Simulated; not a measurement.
# CuI: one input, then a changed one

The cell is the one relaxed in the Materials Project (mp-569346), not relaxed further here; entries there can be hypothetical.

First run: DFT, PBE, all-electron PAW with datasets made for the crystal, scalar-relativistic.

Command: `dft run input.yaml --threads 1 --pin off --max-ram 4096MiB --backend cpu --events-out ev --progress --plain --runs-dir out` The run took about 87 s on 1 thread of a shared machine.

```yaml
crystal:
  lattice:
    - [4.2436967527, 0.0, 0.0]
    - [-2.1218483763, 3.6751491938, 0.0]
    - [0.0, 0.0, 6.98835615]
  atoms:
    - { symbol: Cu, position: [0.6666666667, 0.3333333333, 0.87267872] }
    - { symbol: Cu, position: [0.3333333333, 0.6666666667, 0.37267872] }
    - { symbol: I, position: [0.6666666667, 0.3333333333, 0.50232128] }
    - { symbol: I, position: [0.3333333333, 0.6666666667, 0.00232128] }
kpoints:
  mp_grid: { grid: [7, 7, 4] }
  band_path:
    path:
      - [0.0, 0.0, 0.0]
      - [0.5, 0.0, 0.0]
      - [0.3333333333, 0.3333333333, 0.0]
      - [0.0, 0.0, 0.0]
      - [0.0, 0.0, 0.5]
      - [0.5, 0.0, 0.5]
      - [0.3333333333, 0.3333333333, 0.5]
      - [0.0, 0.0, 0.5]
      - [0.5, 0.0, 0.5]
    npoints: 8
scf:
  occupations: { method: fermi_dirac, width: 0.02 }
hamiltonian:
  xc: pbe
  pseudopotentials: { kind: all_electron, datasets: crystal }
output:
  forces: true
  stress: true
  eigenvalues: true
  efg: { contact_densities: true }
```

Result: converged; pressure 1.28 GPa; largest force 0.045 eV/Å; gap on the k mesh 1.22 eV (the mesh can miss the band edges); 14 SCF iterations.

Spin–orbit coupling is left out, though it moves levels of the heavy atoms by tenths of an eV or more.

The input is then changed:

```diff
@@ -28,4 +28,5 @@
   xc: pbe
   pseudopotentials: { kind: all_electron, datasets: crystal }
+  dispersion: d3bj
 output:
   forces: true
```

(1) What does the second run give?

Answers

(1) It converged; pressure -1.03 GPa; largest force 0.042 eV/Å; gap on the k mesh 1.22 eV (the mesh can miss the band edges); 14 SCF iterations.
